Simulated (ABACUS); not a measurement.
NbRu in ABACUS: the effect of functional

The system is NbRu.

```
CELL_PARAMETERS angstrom
3.00000 0.00000 0.00000
0.00000 3.00000 0.00000
0.00000 0.00000 3.38000
ATOMIC_POSITIONS crystal
Ru 0.50000 0.50000 0.50000
Nb 0.00000 0.00000 0.00000
```

Alike in all runs:

| Quantity | Value |
| --- | --- |
| Program | ABACUS 3.10.1 |
| Task | equation of state |
| Potentials or basis | SG15 ONCV 1.2 PBE |
| Cutoff | 1143 eV |
| Density cutoff | 4572 eV |
| Basis | plane waves |
| k mesh | 6 × 6 × 6 |
| Occupations | fermi-dirac, width 0.05 eV |
| Spin | no spin polarisation |

```tsv
functional	V0 of scaled cells (Å³/atom)	B0 (GPa)
LDA	?	?
PBEsol	15.50	256
TPSS	15.75	250
SCAN	15.62	259
```

What does the run with functional LDA give?

V0 of scaled cells 15.25 Å³/atom; B0 269 GPa.

Caveats: the cell was scaled at fixed shape and fractional positions, which overstates the stiffness of a crystal with free parameters, most of all of layers and chains; the potentials were made for another functional, which shifts forces and pressure.

Wall time of the runs with 2 atoms in the input: LDA equation of state, 36 s; PBEsol equation of state, 36 s; SCAN equation of state, 90 s; TPSS equation of state, 95 s. They ran on 4 MPI ranks of Intel Xeon 6975P-C (Granite Rapids). This isn't a like-for-like benchmark. The hosts were shared with other jobs.
